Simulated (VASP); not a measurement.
Here is a VASP 6.6.1 calculation.

The input INCAR:

```
  ALGO = Normal
  EDIFF = 1E-6
  ENCUT = 520
  ISIF = 2
  ISMEAR = 0
  KPAR = 2
  LASPH = True
  LCHARG = False
  LREAL = False
  LWAVE = False
  NBANDS = 37
  NELM = 80
  PREC = Accurate
  SIGMA = 0.03
```

Contents of KPOINTS:

```
k-points
0
Gamma
  8 8 4
```

File POSCAR:

```
BiClO                                   
1.0
    3.8819694485      0.0000000000      0.0000000000
    0.0000000000      3.8819694485      0.0000000000
    0.0000000000      0.0000000000      7.3351331140
  Bi              Cl              O             
     2     2     2
Direct
     0.5000000000000000    0.0000000000000000    0.3278047462299867
     0.0000000000000000    0.5000000000000000    0.6721952537700133
     0.0000000000000000    0.5000000000000000    0.1484563993006134
     0.5000000000000000    0.0000000000000000    0.8515436006993866
     0.0000000000000000    0.0000000000000000    0.5000000000000000
     0.5000000000000000    0.5000000000000000    0.5000000000000000
```

Contents of KPOINTS_OPT:

```
explicit points
213
Reciprocal
 0.0000000000  0.0000000000  0.0000000000 1
 0.0000000000  0.0357142857  0.0000000000 1
 0.0000000000  0.0714285714  0.0000000000 1
 0.0000000000  0.1071428571  0.0000000000 1
 0.0000000000  0.1428571429  0.0000000000 1
 0.0000000000  0.1785714286  0.0000000000 1
[... 205 lines left out ...]
 0.0000000000  0.0000000000  0.5409364800 1
 0.0000000000  0.0000000000  0.4590635200 1
```

Potentials or basis: VASP PAW LDA potentials, release 64 (Bi_d, Cl, O).

Command:

```sh
$ cat potpaw_LDA.64/Bi_d/POTCAR potpaw_LDA.64/Cl/POTCAR potpaw_LDA.64/O/POTCAR > POTCAR
$ mpirun -np 2 vasp_std > vasp.out
```

Problem. Predict the pressure.

Solution. -2.8 GPa.

Problem. Estimate the band gap along the path.

Solution. 2.48 eV, indirect (least direct gap 2.87 eV).

Problem. Estimate the band gap on the k mesh.

Solution. 2.49 eV, indirect (least direct gap 2.87 eV).

Problem. Estimate the largest force.

Solution. 0.167 eV/Å.

Stress tensor (GPa, compression positive):
```
-2.85  0.00  0.00
 0.00 -2.85  0.00
 0.00  0.00 -2.57
```

Caveat: spin-orbit coupling is left out, which as a rule narrows the gap of such compounds by several tenths of an eV. A hybrid or GW would open this gap; LDA tends to underestimate it.

Run time: the LDA band structure behind this (6 atoms in its input) took 2.7 min on 2 MPI ranks of AMD EPYC 9R45 (Zen 5). The host was shared with other jobs.
